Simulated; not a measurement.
# La3AlN (Pm-3m): settings compared, part 2 of 3

## 4. Projected density of states, PBEsol+U

input.yaml

```yaml
crystal:
  lattice:
    - [5.0975180767, 0.0, 0.0]
    - [0.0, 5.0975180767, 0.0]
    - [0.0, 0.0, 5.0975180767]
  atoms:
    - { symbol: La, position: [0.5, 0.0, 0.5] }
    - { symbol: La, position: [0.0, 0.5, 0.5] }
    - { symbol: La, position: [0.5, 0.5, 0.0] }
    - { symbol: Al, position: [0.0, 0.0, 0.0] }
    - { symbol: "N", position: [0.5, 0.5, 0.5] }
hamiltonian:
  xc: pbesol
  pseudopotentials: { kind: paw }
  hubbard: { sites: [{ species: La, l: f, u_eff: 2.0 }] }
kpoints:
  mp_grid: { grid: [5, 5, 5] }
scf:
  occupations: { method: fermi_dirac, width: 0.05 }
  n_extra_bands: 12
output:
  forces: true
  stress: true
  eigenvalues: true
  dos: { projected: true, de: 0.05, nscf_kmesh: { grid: [8, 8, 8] } }
```

Potentials or basis: built-in PAW.

Launch:

```console
$ dft run input.yaml --threads 2 --pin off --max-ram 5632MiB --backend cpu --events-out ev --progress --plain --runs-dir out
```

What it wrote:

```text
Warning: RAYON_NUM_THREADS=2 ignored (pool sized by the plan → 2); use --threads N
La: projections on atomic orbitals take those of the free atom [Kr 4d10] 4f0 5s2 5p6 5d1 6s2, of charge +0.00 (hamiltonian.pseudopotentials.projection_atoms); the dataset's partial waves leave at most 1.9e-5 of an orbital's norm unspanned inside its sphere
Al: projections on atomic orbitals take those of the free atom [Ne] 3s2 3p1, of charge +0.00 (hamiltonian.pseudopotentials.projection_atoms); the dataset's partial waves leave at most 3.3e-8 of an orbital's norm unspanned inside its sphere
N: projections on atomic orbitals take those of the free atom [He] 2s2 2p3, of charge +0.00 (hamiltonian.pseudopotentials.projection_atoms); the dataset's partial waves leave at most 9.3e-9 of an orbital's norm unspanned inside its sphere
scf.n_extra_bands = 12 over 21 filled bands (N_el = 41.0): the run solves 33 bands
Engine: dft, x86_64-unknown-linux-gnu
Pseudopotentials: kind: paw
Pseudopotential: La, paw, valence charge 11, recommended cutoff 420 eV (normal), La.paw
Pseudopotential: Al, paw, valence charge 3, recommended cutoff 420 eV (normal), Al.paw
Pseudopotential: N, paw, valence charge 5, recommended cutoff 420 eV (normal), N.paw
Functional definition: PBEsol
  exchange = pbesol_x
  correlation = pbesol_c
Crystal: 5 atoms, lattice volume = 132.457 Å³
Basis set: ecut = 420 eV, 2553 PW (Γ), exchange–correlation on 72×72×72 points (8 copies of the dense FFT grid, shifted against one another)
[... 52 lines left out ...]
  E_closure    = 0.000000  (closes the sum)
  Σ components = -19390.285675   (vs F -19390.285675, Δ=0.00e0)
--- Forces (eV/Å), atoms counted from 1 ---
  atom   1  La     0.00000000    -0.00000000     0.00000000
  atom   2  La     0.00000000     0.00000000     0.00000000
  atom   3  La     0.00000000    -0.00000000     0.00000000
  atom   4  Al    -0.00000000     0.00000000     0.00000000
  atom   5  N      0.00000000     0.00000000     0.00000000
  max |Σ_I F_I| component: 5.67e-29 eV/Å
--- Stress (GPa, compression-positive) ---
       -1.855058      -0.000000       0.000000
       -0.000000      -1.855058       0.000000
        0.000000       0.000000      -1.855058
  P = ⅓ Tr σ = -1.8551 GPa (-18.551 kbar)
--- Band table (eV; the first three rows and the last of 10) ---
  k-point 0: bands = ["-22.3709", "-22.0462", "-22.0462", "-6.6676", "-6.6676", "-6.6676", "-5.7593", "-5.7593", "-5.7593", "-5.3534", "-5.3534", "-5.3534", "-3.1321", "5.1670", "9.0726", "9.0726", "9.0726", "9.3931", "9.3931", "9.4992", "9.4992", "9.4992", "11.4641", "11.4641", "11.4641", "12.8574", "13.2657", "13.2657", "13.2657", "13.3082", "13.3082", "13.3082", "13.4404"]
  k-point 1: bands = ["-22.3441", "-22.0731", "-22.0454", "-6.6571", "-6.6044", "-6.6044", "-5.7908", "-5.7908", "-5.7757", "-5.6396", "-5.4040", "-5.4040", "-2.6746", "5.4511", "8.2586", "8.8842", "8.8842", "9.0973", "9.6200", "9.7794", "9.7794", "9.7834", "11.2474", "11.3857", "11.3857", "12.3791", "13.2235", "13.2274", "13.2274", "13.3498", "13.3977", "13.3977", "13.4542"]
  k-point 2: bands = ["-22.2819", "-22.1355", "-22.0442", "-6.6091", "-6.4720", "-6.4720", "-6.0225", "-5.8832", "-5.8832", "-5.8020", "-5.4742", "-5.4742", "-2.0018", "6.0906", "7.1257", "8.2380", "8.7795", "8.7795", "9.7927", "9.7927", "9.8740", "10.7026", "11.7371", "11.7770", "12.0106", "12.0106", "12.8922", "12.8922", "12.8950", "12.9412", "13.3544", "13.3544", "13.4909"]
  k-point 9: bands = ["-22.1719", "-22.1403", "-22.1403", "-7.9180", "-6.4367", "-6.4196", "-6.4196", "-5.4595", "-5.4595", "-5.3786", "-5.3343", "-5.3343", "-0.7019", "5.8682", "6.4617", "6.4888", "6.4888", "9.6915", "10.3254", "10.3254", "11.4394", "11.4394", "11.6683", "11.7228", "11.7228", "12.0999", "12.9853", "12.9979", "12.9979", "13.1441", "13.1441", "13.1503", "13.2347"]
Occupation matrices written to <dir>
```

Wall time 3.4 s (2 threads of Intel Xeon 6975P-C (Granite Rapids), shared host); peak memory 0.54 GiB.

Results:

| Item | Value |
| --- | --- |
| Free energy | -19390.2857 eV |
| Pressure | -1.9 GPa |
| Band gap on the k mesh | none (metal or under the smearing width) |
| Density of states at the Fermi level | 2.18 states/eV per cell |

Levels at points of the mesh, in eV from the Fermi level:
| k point | band 17 | band 18 | band 19 | band 20 | band 21 | band 22 | band 23 | band 24 |
| --- | --- | --- | --- | --- | --- | --- | --- | --- |
| (0.00, 0.00, 0.00) | -1.30 | -0.98 | -0.98 | -0.88 | -0.88 | -0.88 | 1.09 | 1.09 |

States per cell in windows of 1 eV (zero at the Fermi level; states under -8 eV left out):
```csv
from (eV),total,La 4f,La 5d,N 2p,Al 3p,La 6s,Al 3s
-8.0,0.00,0.00,0.00,0.00,0.00,0.00,0.00
-7.0,0.00,0.00,0.00,0.00,0.00,0.00,0.00
-6.0,0.04,0.00,0.01,0.00,0.00,0.02,0.01
-5.0,2.03,0.01,0.54,0.05,0.01,0.32,1.02
-4.0,2.55,0.06,0.75,1.47,0.01,0.13,0.01
-3.0,2.31,0.09,0.58,1.30,0.07,0.09,0.01
-2.0,3.87,0.12,1.44,0.88,0.87,0.32,0.04
-1.0,4.25,0.12,2.60,0.09,1.12,0.15,0.03
0.0,3.30,0.33,2.47,0.09,0.23,0.06,0.02
1.0,5.87,1.08,3.73,0.18,0.44,0.19,0.05
2.0,15.50,12.53,2.12,0.05,0.14,0.27,0.08
3.0,0.27,0.23,0.03,0.00,0.00,0.00,0.00
4.0,0.00,0.00,0.00,0.00,0.00,0.00,0.00
5.0,0.00,0.00,0.00,0.00,0.00,0.00,0.00
6.0,0.00,0.00,0.00,0.00,0.00,0.00,0.00
7.0,0.00,0.00,0.00,0.00,0.00,0.00,0.00
```

Eigenvalues of the final occupation matrices:
| site | spin | trace | eigenvalues |
| --- | --- | --- | --- |
| site 1 | 1 | 0.07 | 0.00 0.00 0.00 0.01 0.01 0.01 0.02 |
| site 2 | 1 | 0.07 | 0.00 0.00 0.00 0.01 0.01 0.01 0.02 |
| site 3 | 1 | 0.07 | 0.00 0.00 0.00 0.01 0.01 0.01 0.02 |

Caveat: the magnetic or orbital state may not be the lowest; U without spin polarisation on a metal has little footing; the PAW data sets come from PBE, with cores solved anew for the run's functional, which leaves a small shift of forces and pressure; the density of states is complete only up to the lowest level of the last band computed.

## 5. Projected density of states, PBEsol+U

Edit input.yaml of step 4 so:

```diff
@@ -14,3 +14,3 @@
   pseudopotentials: { kind: paw }
-  hubbard: { sites: [{ species: La, l: f, u_eff: 2.0 }] }
+  hubbard: { sites: [{ species: La, l: f, u_eff: 3.0 }] }
 kpoints:
@@ -25 +25,5 @@
   dos: { projected: true, de: 0.05, nscf_kmesh: { grid: [8, 8, 8] } }
+  write_density: true
+  write_potential: true
+  elf: true
+  volumetric_format: npy
```

Potentials or basis: built-in PAW.

Launch:

```console
$ dft run input.yaml --threads 2 --pin off --max-ram 5632MiB --backend cpu --events-out ev --progress --plain --runs-dir out
```

What it wrote:

```text
Warning: RAYON_NUM_THREADS=2 ignored (pool sized by the plan → 2); use --threads N
La: projections on atomic orbitals take those of the free atom [Kr 4d10] 4f0 5s2 5p6 5d1 6s2, of charge +0.00 (hamiltonian.pseudopotentials.projection_atoms); the dataset's partial waves leave at most 1.9e-5 of an orbital's norm unspanned inside its sphere
Al: projections on atomic orbitals take those of the free atom [Ne] 3s2 3p1, of charge +0.00 (hamiltonian.pseudopotentials.projection_atoms); the dataset's partial waves leave at most 3.3e-8 of an orbital's norm unspanned inside its sphere
N: projections on atomic orbitals take those of the free atom [He] 2s2 2p3, of charge +0.00 (hamiltonian.pseudopotentials.projection_atoms); the dataset's partial waves leave at most 9.3e-9 of an orbital's norm unspanned inside its sphere
scf.n_extra_bands = 12 over 21 filled bands (N_el = 41.0): the run solves 33 bands
[... 8 set-up lines as earlier in the session ...]
Crystal: 5 atoms, lattice volume = 132.457 Å³
Basis set: ecut = 420 eV, 2553 PW (Γ), exchange–correlation on 72×72×72 points (8 copies of the dense FFT grid, shifted against one another)
Bands: 33, of which v1, the nominal top of the filled ones, is band 21 counted from 1 (20 counted from 0)
[... 2 set-up lines as earlier in the session ...]
k-points: 10 of 125
[... 10 set-up lines as earlier in the session ...]
Initial density: superposition of atomic densities (chi_scale 0.1, normalization cell, long waves kept (reshape's long-wave potential 0.00 eV rms))
[... 22 lines left out ...]
--- Per-component energies (eV) ---
  E_band       = -120.585960
  E_kinetic    = 728.693006
  E_local      = -1485.533649  (includes V_loc(G=0)·N_el)
  E_nonlocal   = 342.428959
  E_hartree    = 527.216585
  E_xc         = -514.284267
  E_vxc        = -547.204303  (∫ρ·V_xc dr)
  E_hubbard    = 0.497960  (on-site DFT+U / exact-exchange correction)
  E_vhub       = 0.491621  (the Hubbard potential's part of the band-sum identity)
  E_paw        = -16559.770670  (= ΣΔE_a)
  E_vpaw       = -213.895320  (= ΣTr[D̂ρ^β])
  E_aug_tail   = 0.000086  (compensation charges beyond the density's cutoff)
  E_ewald      = -2429.884219
  E_core_change = 0.555766  (= ΣΔE_core)
  E_smearing   = -0.025409  (= −TS)
  E_closure    = -0.000000  (closes the sum)
  Σ components = -19390.105853   (vs F -19390.105853, Δ=0.00e0)
--- Forces (eV/Å), atoms counted from 1 ---
  atom   1  La     0.00000000    -0.00000000     0.00000000
  atom   2  La     0.00000000     0.00000000     0.00000000
  atom   3  La     0.00000000    -0.00000000    -0.00000000
  atom   4  Al    -0.00000000     0.00000000     0.00000000
  atom   5  N      0.00000000     0.00000000     0.00000000
  max |Σ_I F_I| component: 6.07e-29 eV/Å
--- Stress (GPa, compression-positive) ---
       -1.484777       0.000000       0.000000
        0.000000      -1.484777       0.000000
        0.000000       0.000000      -1.484777
  P = ⅓ Tr σ = -1.4848 GPa (-14.848 kbar)
--- Band table (eV; the first three rows and the last of 10) ---
  k-point 0: bands = ["-22.4089", "-22.0855", "-22.0855", "-6.6919", "-6.6919", "-6.6919", "-5.7886", "-5.7886", "-5.7886", "-5.3826", "-5.3826", "-5.3826", "-3.1122", "5.1697", "9.1357", "9.1357", "9.1357", "9.3876", "9.3876", "9.4924", "9.4924", "9.4924", "11.5521", "11.5521", "11.5521", "13.2867", "13.2975", "13.2975", "13.2975", "13.6954", "13.6954", "13.6954", "13.8538"]
  k-point 1: bands = ["-22.3822", "-22.1122", "-22.0846", "-6.6800", "-6.6291", "-6.6291", "-5.8202", "-5.8202", "-5.8052", "-5.6657", "-5.4332", "-5.4332", "-2.6591", "5.4542", "8.3039", "8.9267", "8.9267", "9.0954", "9.6165", "9.7814", "9.7901", "9.7901", "11.3040", "11.4596", "11.4596", "12.5450", "13.6340", "13.6340", "13.6371", "13.7465", "13.7513", "13.7513", "13.7732"]
  k-point 2: bands = ["-22.3202", "-22.1740", "-22.0831", "-6.6274", "-6.4972", "-6.4972", "-6.0499", "-5.9127", "-5.9127", "-5.8318", "-5.5033", "-5.5033", "-1.9892", "6.0960", "7.1552", "8.2381", "8.8181", "8.8181", "9.7995", "9.7995", "9.8779", "10.7122", "11.7870", "11.8749", "12.1297", "12.1297", "13.1662", "13.1662", "13.1753", "13.2406", "13.7706", "13.7706", "13.9117"]
  k-point 9: bands = ["-22.2107", "-22.1791", "-22.1791", "-7.9303", "-6.4640", "-6.4469", "-6.4469", "-5.4890", "-5.4890", "-5.4098", "-5.3640", "-5.3640", "-0.6832", "5.8726", "6.4737", "6.5000", "6.5000", "9.7009", "10.3377", "10.3377", "11.4540", "11.4540", "11.6943", "11.7323", "11.7323", "12.1087", "13.3672", "13.3672", "13.3996", "13.5138", "13.5435", "13.5435", "13.6504"]
Occupation matrices written to <dir>
```

rho_z.tsv:

```text
# z_ang	rho[e/angstrom^3]
# format = dft-planar-average/11
# lattice	5.097518077	0.000000000	0.000000000
# lattice	0.000000000	5.097518077	0.000000000
# lattice	0.000000000	0.000000000	5.097518077
# sites	5
# site	57	2.548759038	0.000000000	2.548759038
# site	57	0.000000000	2.548759038	2.548759038
# site	57	2.548759038	2.548759038	0.000000000
# site	13	0.000000000	0.000000000	0.000000000
# site	7	2.548759038	2.548759038	2.548759038
0.000000	2.991059e-1
0.141598	2.966264e-1
0.283195	2.881281e-1
0.424793	2.710104e-1
0.566391	2.434671e-1
0.707989	2.079519e-1
[... 28 lines left out ...]
4.814323	2.881281e-1
4.955920	2.966264e-1
```

Wall time 3.6 s (2 threads of Intel Xeon 6975P-C (Granite Rapids), shared host); peak memory 0.56 GiB.

Results:

```
Free energy                          : -19390.1059 eV
Pressure                             : -1.5 GPa
Band gap on the k mesh               : none (metal or under the smearing width)
Density of states at the Fermi level : 2.14 states/eV per cell
```

Levels at points of the mesh, in eV from the Fermi level:
| k point | band 16 | band 17 | band 18 | band 19 | band 20 | band 21 | band 22 | band 23 | band 24 | band 25 |
| --- | --- | --- | --- | --- | --- | --- | --- | --- | --- | --- |
| (0.00, 0.00, 0.00) | -1.26 | -1.26 | -1.00 | -1.00 | -0.90 | -0.90 | -0.90 | 1.16 | 1.16 | 1.16 |

States per cell in windows of 1 eV (zero at the Fermi level; states under -8 eV left out):
| from (eV) | total | La 5d | La 4f | N 2p | Al 3p | La 6s | Al 3s |
| --- | --- | --- | --- | --- | --- | --- | --- |
| -8.0 | 0.00 | 0.00 | 0.00 | 0.00 | 0.00 | 0.00 | 0.00 |
| -7.0 | 0.00 | 0.00 | 0.00 | 0.00 | 0.00 | 0.00 | 0.00 |
| -6.0 | 0.01 | 0.00 | 0.00 | 0.00 | 0.00 | 0.01 | 0.00 |
| -5.0 | 1.80 | 0.47 | 0.01 | 0.01 | 0.01 | 0.32 | 0.91 |
| -4.0 | 2.57 | 0.77 | 0.05 | 1.37 | 0.01 | 0.13 | 0.13 |
| -3.0 | 2.17 | 0.56 | 0.07 | 1.21 | 0.06 | 0.09 | 0.01 |
| -2.0 | 3.67 | 1.26 | 0.11 | 1.09 | 0.69 | 0.28 | 0.03 |
| -1.0 | 4.61 | 2.74 | 0.09 | 0.10 | 1.28 | 0.20 | 0.03 |
| 0.0 | 2.82 | 2.22 | 0.18 | 0.08 | 0.19 | 0.05 | 0.02 |
| 1.0 | 5.97 | 4.08 | 0.70 | 0.21 | 0.53 | 0.18 | 0.06 |
| 2.0 | 5.14 | 2.08 | 2.33 | 0.06 | 0.12 | 0.24 | 0.09 |
| 3.0 | 11.24 | 1.28 | 9.42 | 0.02 | 0.08 | 0.16 | 0.06 |
| 4.0 | 0.00 | 0.00 | 0.00 | 0.00 | 0.00 | 0.00 | 0.00 |
| 5.0 | 0.00 | 0.00 | 0.00 | 0.00 | 0.00 | 0.00 | 0.00 |
| 6.0 | 0.00 | 0.00 | 0.00 | 0.00 | 0.00 | 0.00 | 0.00 |
| 7.0 | 0.00 | 0.00 | 0.00 | 0.00 | 0.00 | 0.00 | 0.00 |

Eigenvalues of the final occupation matrices:
| site | spin | trace | eigenvalues |
| --- | --- | --- | --- |
| site 1 | 1 | 0.06 | 0.00 0.00 0.00 0.01 0.01 0.01 0.02 |
| site 2 | 1 | 0.06 | 0.00 0.00 0.00 0.01 0.01 0.01 0.02 |
| site 3 | 1 | 0.06 | 0.00 0.00 0.00 0.01 0.01 0.01 0.02 |

Caveat: the magnetic or orbital state may not be the lowest; U without spin polarisation on a metal has little footing; the PAW data sets come from PBE, with cores solved anew for the run's functional, which leaves a small shift of forces and pressure; the density of states is complete only up to the lowest level of the last band computed. Spin-orbit coupling is left out, which matters for the levels of La.

(Continued in part 3 of 3.)
